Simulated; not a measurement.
Runs of the program on BePd. It takes space group Pm-3m (No. 221, cubic). Conventional cell: a = 2.813 Å, b = 2.813 Å, c = 2.813 Å, α = 90.00°, β = 90.00°, γ = 90.00°. Pd (site symmetry m-3m) is surrounded by 8 Be at 2.44 Å. Be (site symmetry m-3m) is surrounded by 8 Pd at 2.44 Å.

| task | level | U | cell | cutoff (eV) | gap on the mesh (eV) | pressure (GPa) | relaxed volume (Å³/atom) |
| --- | --- | --- | --- | --- | --- | --- | --- |
| single point | PBE | - | strain = 0.01 | 254 | none | (b) | - |
| relaxation of cell and atoms | LDA+U | Pd d U = 2 eV | relaxed | - | none | 0.0 | 10.64 |
| relaxation of cell and atoms | PBE+D3(BJ) | - | relaxed | - | - | 0.0 | 10.84 |
| relaxation of cell and atoms | LDA+U | Pd d U = 6 eV | relaxed | - | none | 0.0 | 10.65 |
| relaxation of cell and atoms | LDA+U | Pd d U = 8 eV | relaxed | - | none | 0.0 | 10.66 |
| relaxation of cell and atoms | PBE+D4 | - | relaxed | - | - | 0.0 | 11.04 |
| single point | PBE | - | strain = 0.0 | 254 | none | 2.9 | - |
| relaxation of cell and atoms | LDA+U | Pd d U = 4 eV | relaxed | - | none | 0.0 | 10.64 |
| relaxation of cell and atoms | LDA | - | relaxed | - | - | 0.0 | 10.65 |
| single point | PBE | - | strain = 0.02 | 254 | none | (a) | - |
| relaxation of cell and atoms | LDA+U | Pd d U = 3 eV | relaxed | - | none | 0.0 | 10.64 |
| relaxation of cell and atoms | PBE | - | relaxed | - | - | 0.0 | 11.31 |

Alike in all rows: potentials or basis all-electron LAPW, scalar-relativistic; no spin polarisation; k mesh 9 × 9 × 9; smearing fermi-dirac 0.05 eV; basis error allowed 0.001 eV/atom.

Q: Fill in the values left out.

A: (a) -0.6; (b) 1.1.

Caveats: U is the effective U less J, on atomic orbitals that reach past the spheres (some runs); U without spin polarisation on a metal has little footing (some runs); the U is typed as a test and isn't derived for this compound (some runs).

A k mesh can miss the band edges, and the runs leave out spin-orbit coupling on Pd.

A gap of «none» marks a metal or a gap under the smearing width.

Wall time of the runs with 2 atoms in the input: PBE cell relaxation, 11 s; PBE+D3(BJ) cell relaxation, 11 s; PBE single point (3 runs), 4.3 to 12 s each; PBE+D4 cell relaxation, 12 s; LDA cell relaxation, 13 s; LDA+U cell relaxation (5 runs), 18 to 19 s each. They ran on one thread of Arm Neoverse V1 or Arm Neoverse V2. Launch command: `dft run input.yaml --threads 1 --pin off --max-ram 3072MiB --backend cpu --events-out ev --progress --plain --runs-dir out`. The times give a sense of scale, and aren't a controlled comparison. The hosts were shared, and the program was a development build.
